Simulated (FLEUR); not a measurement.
RbH under changes of volume

One of the cells (27.503 Å³/atom); the others are scaled copies at fixed shape and fractional positions:

```
CELL_PARAMETERS angstrom
0.00000 3.01850 3.01850
3.01850 0.00000 3.01850
3.01850 3.01850 0.00000
ATOMIC_POSITIONS crystal
Rb 0.00000 0.00000 0.00000
H 0.50000 0.50000 0.50000
```

| Property | Result |
| --- | --- |
| Program | FLEUR MaX-R8.1 (later development tree) |
| Functional | PBEsol |
| Potentials or basis | all-electron |
| Basis | FLAPW |
| Kmax | 4.1 1/bohr |
| k mesh | 8 × 8 × 8 |
| Occupations | fermi-dirac, width 0.05 eV |
| Spin | no spin polarisation |

```csv
volume (Å³/atom),energy over the lowest point (meV/atom),gap on the mesh (eV)
25.852,0.00,2.69
26.402,0.17,2.70
26.953,1.18,2.72
27.503,2.95,2.73
28.053,5.40,2.74
28.603,?,?
29.153,12.09,2.76
```

Q: What does the run at 28.603 Å³/atom give?

A: Energy over the lowest point 8.47 meV/atom; gap on the mesh 2.75 eV.

Worked out: A Birch-Murnaghan fit of order 3 (a polynomial in V^(-2/3)) to the other rows has its minimum at 26.02 Å³/atom with B0 = V·E''(V) = 12.4 GPa and B' = 3.9. It gives 8.47 meV/atom at 28.603 Å³/atom, against the run's 8.47. A straight line through the other rows of the gap, of slope 0.593 eV per unit of ln V (its deformation potential), gives 2.75 eV, against the run's 2.75.

Energies are extrapolated to zero smearing.

A mesh can miss the band edges. Spin-orbit coupling on Rb is left out.

Time and hardware: 7 timed runs behind this (PBEsol equation of state; inputs of 2 atoms) needed 36 to 53 s of wall time each (median 40 s), on one thread of Arm Neoverse V1. Launch command: `inpgen -f crystal.txt -profile fastHighL; fleur_MPI`. The hosts were shared with other jobs, which can slow a run.
